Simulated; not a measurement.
The system is CuI.

```xyz
4
Lattice="4.3100 0.0000 0.0000 -2.1550 3.7326 0.0000 0.0000 0.0000 7.0900" Properties=species:S:1:pos:R:3 pbc="T T T"
I     2.1550    1.2442    6.2747
I     0.0000    2.4884    2.7296
Cu    2.1550    1.2442    3.5450
Cu    0.0000    2.4884    0.0000
```

Measurements of this composition are mostly on another form, of space group No. 216.

Base run:

| Property | Result |
| --- | --- |
| Program | unnamed code |
| Functional | PBEsol |
| Potentials or basis | all-electron LAPW, scalar-relativistic |
| Cutoff | 263 eV (chosen from the basis error) |
| Basis error allowed | 0.002 eV/atom |
| k mesh | 7 × 7 × 4 |
| Occupations | fermi-dirac, width 0.05 eV |
| Spin | no spin polarisation |

Its results: band gap on the k mesh 0.99 eV, direct; pressure -3.2 GPa; largest force 0.126 eV/Å.

Task: The run is repeated on the same cell with these changes: potentials or basis from all-electron LAPW, scalar-relativistic to all-electron LAPW, non-relativistic. What comes out?

Result: Band gap on the k mesh 1.96 eV, direct; pressure -2.5 GPa; largest force 0.160 eV/Å.

Caveats: spin-orbit coupling is left out, which moves the levels of the heavy elements; relativity is left out, which matters for the heavier elements (some runs).

Time and hardware: of two timed runs behind this (PBEsol band structure; inputs of 4 atoms), the shorter took 71 s of wall time and the longer 72 s, on 2 threads of Intel Xeon at 2.5 GHz (Skylake/Cascade Lake). The hosts were shared, so the times are rough. The program was a development build.
